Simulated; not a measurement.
A 4-atom cell of AgI (P4/nmm) from a materials database was relaxed with 3 functionals, cell and atoms free, the symmetry of the start kept (meshes: PBE-D3(BJ) 6×6×4, r2SCAN+rVV10 6×6×4, PBE-D4 6×6×4). No spin polarisation and no zero-point or thermal motion.

The PBE-D3(BJ) result:
```
Ag I
1.0
     4.39264    0.00000    0.00000
     0.00000    4.39264    0.00000
     0.00000    0.00000    6.23766
Ag I
2 2
Direct
  0.00000 0.00000 0.00000
  0.50000 0.50000 0.00000
  0.00000 0.50000 0.69982
  0.50000 0.00000 0.30018
```

It is tetragonal, P4/nmm (No. 129); a = 4.393 Å, c = 6.238 Å in the conventional setting, 30.09 Å³ an atom. Ag is surrounded by 4 I at 2.89 Å; I is surrounded by 4 Ag at 2.89 Å.

(1) How does the cell change with PBE-D4?

(2) How does the cell change with r2SCAN+rVV10?

Answers

(1) a = 4.390 Å, c = 6.230 Å; the volume differs by -0.2 % from PBE-D3(BJ)'s. Ag is surrounded by 4 I at 2.88 Å; I is surrounded by 4 Ag at 2.88 Å.

(2) a = 4.395 Å, c = 6.431 Å; the volume differs by +3.2 % from PBE-D3(BJ)'s. Around Ag lie 4 I at 2.89 Å; around I lie 4 Ag at 2.89 Å.

Wall time of the runs with 4 atoms in the input: PBE band structure, 11 s; PBE-D4 relaxation, 12 s; PBE-D3(BJ) relaxation, 27 s; r2SCAN+rVV10 relaxation, 1.7 min. They ran on 2 threads of AMD EPYC 7R43 (Zen 3) or Arm Neoverse V1. The times give a sense of scale, and aren't a controlled comparison. The hosts were shared, and the program was a development build.
